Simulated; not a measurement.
NbPd3, DFT, LDA, all-electron PAW with datasets made for the crystal, scalar-relativistic, run on 1 thread of Arm Neoverse V2 on a shared host.

The cell comes from COD entry 1522416, which wasn't checked; take it as a given geometry. The listed cell was then made from it by scaling, straining or moving an atom.

Command: `dft run input.yaml --threads 1 --pin off --max-ram 4096MiB --backend cpu --events-out ev --progress --plain --runs-dir out`

```yaml
crystal:
  lattice:
    - [-1.9737, 1.9737, 3.98]
    - [1.9737, -1.9737, 3.98]
    - [1.9737, 1.9737, -3.98]
  atoms:
    - { symbol: Nb, position: [0.0, 0.0, 0.0] }
    - { symbol: Pd, position: [0.75, 0.25, 0.5] }
    - { symbol: Pd, position: [0.25, 0.75, 0.5] }
    - { symbol: Pd, position: [0.5, 0.5, 0.0] }
kpoints:
  mp_grid: { grid: [15, 15, 15] }
scf:
  occupations: { method: fermi_dirac, width: 0.03 }
hamiltonian:
  xc: lda
  pseudopotentials: { kind: all_electron, datasets: crystal }
output:
  forces: true
  stress: true
  eigenvalues: true
  efg: { contact_densities: true }
```

Task: How large is the problem that the program sets up?

Result: 288 irreducible k-points, 591 plane waves at Γ, 41 bands.

Task: Estimate the wall time and the peak memory.

Result: 2.4 min of wall time for 12 SCF iterations, with a peak of 2.1 GiB. Times on shared machines scatter by tens of per cent.

Task: And the same cell and mesh by PAW with the default files, asked for forces, stress, eigenvalues, efg, on the same hardware?

Result: 26 s, peak memory 0.73 GiB.
